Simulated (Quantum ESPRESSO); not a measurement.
HBr:

```xyz
2
Lattice="0.0000 2.8200 3.0315 2.7775 0.0000 3.0315 2.7775 2.8200 0.0000" Properties=species:S:1:pos:R:3 pbc="T T T"
Br    2.7775    2.8200    3.0315
H     0.0000    0.0000    0.0000
```

| Property | Result |
| --- | --- |
| Program | Quantum ESPRESSO 7.5 |
| Task | single point |
| Functional | PBE |
| Potentials or basis | SSSP 1.3 efficiency PBE |
| Cutoff | 816 eV |
| Density cutoff | 6531 eV |
| k mesh | 8 × 8 × 8 |
| Occupations | fermi-dirac, width 0.05 eV |
| Spin | no spin polarisation |

On this cell: pressure -7.1 GPa; largest force under 0.003 eV/Å; band gap on the k mesh none (metal or under the smearing width).

The same run follows on a disturbed copy (atoms moved at random, drawn with an rms of 0.05 Å):

```
Br H
1.0
     0.00000    2.82000    3.03150
     2.77750    0.00000    3.03150
     2.77750    2.82000    0.00000
Br H
1 1
Direct
  0.49332 0.48962 0.51641
  0.00635 0.99580 0.00252
```

Problem. What does the disturbed cell give?

Solution. The energy (extrapolated to zero smearing) moves by -2.0 meV/atom; pressure -7.1 GPa; largest force 0.139 eV/Å; band gap on the k mesh none (metal or under the smearing width).

Forces on the atoms (eV/Å):
```
Br   0.096  0.009 -0.100
H   -0.096 -0.009  0.100
```

Stress tensor (GPa, compression positive):
```
-9.26  0.00 -0.02
 0.00 -7.99  0.00
-0.02  0.00 -3.93
```

The energy falls, though the first cell shows no forces: that form is unstable against this distortion, unless noise or another electronic state is at work.

Cost: of two timed runs behind this (PBE single point; inputs of 2 atoms), the shorter needed 45 s of wall time and the longer 1.7 min, on one thread of Arm Neoverse V1. Launch command of the longer: `OMP_NUM_THREADS=1 pw.x -in pw.in > pw.out`. The hosts were shared, so the times are rough.
